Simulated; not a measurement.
# Compressing ScF$_{3}$: a fit and a missing row

ScF$_{3}$, Pm-3m, a = 4.030 Å. The structure is a COD entry; whether it is the stable form wasn't checked. The program: r2SCAN, PAW, 500 eV, Γ-centred 6×6×6 mesh on 4 atoms, Gaussian smearing 0.02 eV; no spin polarisation. Symmetry fixes shape and atoms, so the cell is only scaled; pressure is positive in compression.

| V (Å³/atom) | P (GPa) |
| --- | --- |
| 14.403 | ? |
| 14.893 | 11.41 |
| 15.384 | 6.98 |
| 15.875 | 3.21 |
| 16.366 | 0.00 |
| 16.857 | -2.72 |
| 17.348 | -5.05 |
| 18.003 | -7.61 |

Problem. Take V0 = 16.366 Å³/atom, fit the third-order Birch–Murnaghan form to the other rows, and predict the missing pressure.

Solution. With the Eulerian strain f = ½[(V0/V)^(2/3) − 1] and y = P/[3f(1 + 2f)^(5/2)], the form is the line y = B0 + 1.5 B0 (B0′ − 4) f. Rows (f, y): 0.03245, 100.2; 0.02106, 99.7; 0.01026, 99.1; -0.00976, 97.6; -0.01905, 97.4; -0.03079, 96.6. Means f = 0.0006950, y = 98.433; Σ(Δf)² = 0.003005, ΣΔfΔy = 0.1751; the slope is their ratio. y = 98.39 + 58.27 f GPa, so B0 = 98.4 GPa and B0′ = 4 + 2 × (58.27)/(3 × 98.39) = 4.39. At V = 14.403, f = 0.04446, y = 100.98 and P = 16.67 GPa. The run gave 16.64 GPa, so the fit is 0.03 GPa too high, a small miss on the scale of the series.

Cost: 8 runs of about 0.78 core-minutes in all, on Intel Xeon Platinum 8488C (Sapphire Rapids) (shared hosts).